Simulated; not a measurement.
## Sensitivity of the gradients in K3ZnH5 to the input

This input was run with an electronic-structure code:

```yaml
crystal:
  lattice:
    - [-3.79095, 3.79095, 5.58355]
    - [3.79095, -3.79095, 5.58355]
    - [3.79095, 3.79095, -5.58355]
  atoms:
    - { symbol: K, position: [0.1829, 0.6829, 0.8658] }
    - { symbol: K, position: [0.6829, 0.8171, 0.5] }
    - { symbol: K, position: [0.8171, 0.3171, 0.1342] }
    - { symbol: K, position: [0.3171, 0.1829, 0.5] }
    - { symbol: K, position: [0.25, 0.25, 0.0] }
    - { symbol: K, position: [0.75, 0.75, 0.0] }
    - { symbol: Zn, position: [0.75, 0.25, 0.5] }
    - { symbol: Zn, position: [0.25, 0.75, 0.5] }
    - { symbol: H, position: [0.0, 0.0, 0.0] }
    - { symbol: H, position: [0.5, 0.5, 0.0] }
    - { symbol: H, position: [0.7861, 0.2861, 0.7484] }
    - { symbol: H, position: [0.2861, 0.5377, 0.5] }
    - { symbol: H, position: [0.5377, 0.0377, 0.2516] }
    - { symbol: H, position: [0.0377, 0.7861, 0.5] }
    - { symbol: H, position: [0.7139, 0.4623, 0.5] }
    - { symbol: H, position: [0.2139, 0.7139, 0.2516] }
    - { symbol: H, position: [0.9623, 0.2139, 0.5] }
    - { symbol: H, position: [0.4623, 0.9623, 0.7484] }
kpoints:
  mp_grid: { grid: [5, 5, 5] }
scf:
  occupations: { method: fermi_dirac, width: 0.02 }
  n_extra_bands: 2
hamiltonian:
  xc: pbe
  pseudopotentials: { kind: paw }
output:
  forces: true
  stress: true
  populations: true
  efg:
    quadrupole_moments_barn: { K: 0.0603, Zn: 0.122, H: 0.00285783 }
    contact_densities: true
accuracy: low
basis:
  ecutwfc: "250 eV"
```

```sh
dft run input.yaml --threads 1 --pin off --max-ram 2560MiB --backend cpu --events-out ev --progress --plain --runs-dir out
```

It converged. Of its output the block on the nuclei alone is shown, without the SCF iterations, energies, forces and stress (one atom of each set):

```
--- PAW observables at the nuclei: V_zz in 10²¹ V/m², potentials from the cell's mean, atoms counted from 1 ---
  atom   1  K  V_zz =    -1.290382   η = 0.3345   by run symmetry: allowed   C_q = -1.8814 MHz
            electrostatic potential = -2061.364426 V   contact ρ = 34767.697524 e/Å³
  atom   5  K  V_zz =    -1.542680   η = 0.0000   by run symmetry: allowed   C_q = -2.2493 MHz
            electrostatic potential = -2061.154457 V   contact ρ = 34767.313669 e/Å³
  atom   7  Zn V_zz =    -0.920050   η = 0.0000   by run symmetry: allowed   C_q = -2.7141 MHz
            electrostatic potential = -3933.766458 V   contact ρ = 166613.668076 e/Å³
  atom   9  H  V_zz =    +0.052710   η = 0.0000   by run symmetry: allowed   C_q = +0.0036 MHz
            electrostatic potential = -39.754065 V   contact ρ = 2.657068 e/Å³
  atom  11  H  V_zz =    +0.733759   η = 0.0245   by run symmetry: allowed   C_q = +0.0507 MHz
            electrostatic potential = -38.622363 V   contact ρ = 2.780467 e/Å³
```

Q: Can these gradients be trusted, and how do they compare with a run on standard settings?

A: Not as converged values. Against the standard input the change is `accuracy`: not typed → low; `scf.n_extra_bands`: not typed → 2; `basis.ecutwfc`: not typed → 250 eV. A site carries the number of its first atom; V_zz in 10²¹ V/m².

| site | V_zz standard | η standard | V_zz here | η here |
| --- | --- | --- | --- | --- |
| K1 | -1.28 | 0.35 | -1.29 | 0.33 |
| K5 | -1.64 | 0.00 | -1.54 | 0.00 |
| Zn | -0.90 | 0.00 | -0.92 | 0.00 |
| H9 | <0.005 | – | 0.053 | 0.00 |
| H11 | 0.73 | 0.02 | 0.73 | 0.02 |

The largest change of V_zz is on K5, from -1.64 to -1.54. In per cent, |V_zz| changes by -6 to +1 on K, +2 on Zn, +1 on H (all sites that start above 0.5). SCF iterations: 7 and 7. New warnings: cutoff below recommended. In the changed run the cutoff of 250 eV lies below the one recommended for these PAW files and the accuracy preset is low, so its values aren't converged ones.

Timing: of two timed runs behind this (inputs of 18 atoms), the shorter needed 6 s of wall time and the longer 17 s, on one thread of Intel Xeon 6975P-C (Granite Rapids). The hosts were shared, so the times are rough. The program was a development build.
